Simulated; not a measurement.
**Straining CsHgBr3**

These are results of DFT PBEsol, scalar-relativistic, plane waves, PAW, not measurements. Run with 420 eV cutoff, 6×6×6 k-mesh, Gaussian smearing of 0.10 eV, no spin polarisation.

Starting point, cell and atoms relaxed:

```xyz
5
Lattice="5.5339 0.0000 0.0000 0.0000 5.5339 0.0000 0.0000 0.0000 5.5339" Properties=species:S:1:pos:R:3 pbc="T T T"
Cs    0.0000    0.0000    0.0000
Hg    2.7670    2.7670    2.7670
Br    0.0000    2.7670    2.7670
Br    2.7670    0.0000    2.7670
Br    2.7670    2.7670    0.0000
```

Deformation: all cell vectors scaled alike, the atoms relaxed, all within the symmetry that the strain leaves. Energies are extrapolated to zero smearing.

Spin–orbit coupling is left out, which can shift energies with elements as heavy as these.

```csv
strain (%),ΔE (meV/atom),a (Å),b (Å),c (Å)
-3.0,28.0,5.368,5.368,5.368
-2.0,11.9,5.423,5.423,5.423
-1.0,2.8,5.479,5.479,5.479
+0.0,0.0,5.534,5.534,5.534
+1.0,2.7,5.589,5.589,5.589
+2.0,10.2,5.645,5.645,5.645
+3.0,22.0,5.700,5.700,5.700
```

Question: What stiffness (1/V) d²E/dε² at zero strain does a cubic fit over all points give?

Answer: A cubic fit gives (1/V) d²E/dε² = 263 GPa at zero strain (nine times the bulk modulus at fixed shape).

Symmetry holds off the tilts and polar distortions that many cubic perovskites undergo.

Run times: 7 of the runs behind this (PBEsol single point; inputs of 5 atoms) took 5.5 to 6.3 s of wall time each (median 5.9 s), on one thread of Arm Neoverse V1 or Intel Xeon Platinum 8175M (Skylake/Cascade Lake). Launch command: `dft run input.yaml --threads 1 --pin off --max-ram 2560MiB --backend cpu --events-out ev --progress --plain --runs-dir out`. The hosts were shared with other jobs. The program was a development build.
